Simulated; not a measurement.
The system is TaCuN2.

```
CELL_PARAMETERS angstrom
1.56800 0.90529 5.81267
-1.56800 0.90529 5.81267
0.00000 -1.81057 5.81267
ATOMIC_POSITIONS crystal
Ta 0.50000 0.50000 0.50000
Cu 0.00000 0.00000 0.00000
N 0.88100 0.88100 0.88100
N 0.11900 0.11900 0.11900
```

Base run:

```yaml
Program: an electronic-structure code
Functional: PBE0
Potentials_or_basis: built-in PAW
Cutoff: "420 eV (not typed: the program's choice for these potentials)"
k_mesh: 8 × 8 × 8
Occupations: fermi-dirac, width 0.05 eV
Spin: no spin polarisation
```

Its results: band gap on the k mesh 2.74 eV, indirect (least direct gap 3.29 eV); pressure 21.2 GPa; largest force 6.611 eV/Å.

The run is repeated on the same cell with these changes: functional from PBE0 to HSE06. What comes out?

Band gap on the k mesh 2.06 eV, indirect (least direct gap 2.60 eV); pressure 21.2 GPa; largest force 6.569 eV/Å.

Caveats: spin-orbit coupling is left out, which moves the levels of the heavy elements; the PAW data sets come from PBE, with cores solved anew for the run's functional, which leaves a small shift of forces and pressure; forces of over 1 eV/Å show positions far from the minimum, so gaps and moduli don't describe the material at rest; the thresholds are loose for stress.

A k mesh can miss the band edges.

Wall time of the runs with 4 atoms in the input: HSE06 band structure, 3.5 min; PBE0 band structure, 3.7 min. They ran on one NVIDIA H100 GPU, with 2 threads of AMD EPYC 7R13 (Zen 3). Each time covers all that its run computed. The hosts were shared, so the times are rough. The program was a development build.
